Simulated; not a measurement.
# Relaxing VS

All numbers below come from an electronic-structure code, DFT PBE, scalar-relativistic, plane waves, PAW.

The start is a database structure of VS, space group P6_3/mmc (No. 194).

Input of the last, converged step (default PAW datasets):

```yaml
crystal:
  lattice:
    - [3.1698019753, 0.0, 0.0]
    - [-1.5849009877, 2.7451290356, 0.0]
    - [0.0, 0.0, 6.127127]
  atoms:
    - { symbol: V, position: [0.0, 0.0, 0.0] }
    - { symbol: V, position: [0.0, 0.0, 0.5] }
    - { symbol: S, position: [0.66666667, 0.33333333, 0.25] }
    - { symbol: S, position: [0.33333333, 0.66666667, 0.75] }
basis:
  ecutwfc: 420
kpoints:
  mp_grid: { grid: [18, 18, 8] }
hamiltonian:
  xc: pbe
scf:
  occupations: { method: gaussian, width: 0.1 }
output:
  forces: true
  stress: true
  eigenvalues: true
relax:
  adjacent_minimum: "off"
  f_tol: 0.01
  max_steps: 80
  cell: { stress_tol: 0.05 }
```

Launched as:

```bash
dft run input.yaml --threads 1 --pin off --max-ram 2560MiB --backend cpu --events-out ev --progress --plain --runs-dir out
```

It took 50 s on 1 thread of Arm Neoverse V2, with other jobs on the host, peak memory 0.47 GiB.

The program printed at the end:

```
SCF converged after 7 iterations
Free energy (F): -7632.527797 eV
Harris-Foulkes:  -7632.527797 eV  (|F-HF|=1.82e-12)
Internal energy: -7632.512708 eV  (E = F + TS)
E sigma→0 (E₀):  -7632.520253 eV
Entropy (-TS):   -0.015089 eV (-3.772 meV/atom)
Fermi energy:    15.380517 eV
--- Per-component energies (eV) ---
  E_band       = -269.478945
  E_kinetic    = 897.649523
  E_local      = -2279.734594  (includes V_loc(G=0)·N_el)
  E_nonlocal   = -33.232192
  E_hartree    = 1033.226188
  E_xc         = -458.946281
  E_vxc        = -511.124839  (∫ρ·V_xc dr)
  E_paw        = -3428.677740  (= ΣΔE_a)
  E_vpaw       = -409.489759  (= ΣTr[D̂ρ^β])
  E_aug_tail   = 0.000539  (compensation charges beyond the density's cutoff)
  E_ewald      = -3362.798152
  E_smearing   = -0.015089  (= −TS)
  E_closure    = 0.000000  (closes the sum)
  Σ components = -7632.527797   (vs F -7632.527797, Δ=0.00e0)
--- Forces (eV/Å), atoms counted from 1 ---
  atom   1  V      0.00000000     0.00000000     0.00000000
  atom   2  V      0.00000000     0.00000000     0.00000000
  atom   3  S      0.00000000     0.00000000     0.00000000
  atom   4  S      0.00000000     0.00000000     0.00000000
  max |Σ_I F_I| component: 4.63e-18 eV/Å
--- Stress (GPa, compression-positive) ---
        0.000380       0.000000       0.000000
        0.000000       0.000380       0.000000
        0.000000       0.000000       0.000212
  P = ⅓ Tr σ = 0.0003 GPa (0.003 kbar)
--- Relaxed structure (3 steps of the walk, 3 accepted, 1 SCFs on fresh bases) ---
  F+E_penalty+E_count = -7632.52779741 eV   max|allowed force component| = 2.949e-17 eV/Å   (the final SCF, on the basis selected at the relaxed cell)
  cell:  # Å, volume = 53.2060 Å³
    - [3.169403, 0.000000, 0.0]
    - [-1.584701, 2.744783, 0.0]
    - [0.0, 0.0, 6.116105]
  atoms:
    - { symbol: V, position: [0.000000, 0.000000, 0.0] }
    - { symbol: V, position: [0.000000, 0.000000, 0.500000] }
    - { symbol: S, position: [0.666667, 0.333333, 0.250000] }
    - { symbol: S, position: [0.333333, 0.666667, 0.750000] }
```

Absolute energies hang on the potentials; compare differences alone.

The result has space group P6_3/mmc (No. 194). V is coordinated by 6 S at 2.38 Å; S is coordinated by 6 V at 2.38 Å.

Against the elements it lies at -0.89 eV/atom. Formation energies are uncorrected and refer to the elements' standard structures at the same level.

For metals, differences of a few meV/atom aren't resolved.

Symmetry constrained the relaxation, so the result can be a saddle point.